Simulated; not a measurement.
# Relaxation: CaCN2

input.yaml:

```yaml
crystal:
  lattice:
    - [1.415056, -3.517392, 0.0]
    - [0.0, 2.043335, -3.193621]
    - [3.66406, 3.517392, 0.0]
  atoms:
    - { symbol: ca, position: [0.0, 0.0, 0.0] }
    - { symbol: C, position: [0.5, 0.5, 0.5] }
    - { symbol: "N", position: [0.37, 0.63, 0.11] }
    - { symbol: "N", position: [0.63, 0.37, 0.89] }
  symmetry: { tolerance: 0.0003 }
kpoints:
  mp_grid: { grid: [6, 6, 6], shift: [0, 0, 0] }
magnetization:
  spin_polarized: false
scf:
  occupations: { method: fermi_dirac }
  max_iter: 100
hamiltonian:
  pseudopotentials: { kind: paw }
  xc: lda
basis:
  ecutwfc: 420
output:
  forces: true
  stress: true
  eigenvalues: true
relax:
  max_steps: 40
  cell: {}
```

Run with:

```bash
dft run input.yaml --threads 1 --pin off --max-ram 2560MiB --backend cpu --events-out ev --progress --plain --runs-dir out
```

Origin of the cell: a database entry, scaled a little.

Output:

```
Error: YAML parse error: error: line 7 column 17: `ca` is not an element symbol (H … Og, case-exact)
 --> <input>:7:17
  |
5 |     - [3.66406, 3.517392, 0.0]
6 |   atoms:
7 |     - { symbol: ca, position: [0.0, 0.0, 0.0] }
  |                 ^ `ca` is not an element symbol (H … Og, case-exact)
8 |     - { symbol: C, position: [0.5, 0.5, 0.5] }
9 |     - { symbol: "N", position: [0.37, 0.63, 0.11] }
  |
```

Task: What is wrong with this input?

Result: It holds an unknown element: `crystal.atoms[0].symbol` typed as ca. The input was rejected before any iteration.

The run behind this (4 atoms in its input) lasted 0.06 s of wall time on one thread (processor not recorded). The program was a development build.
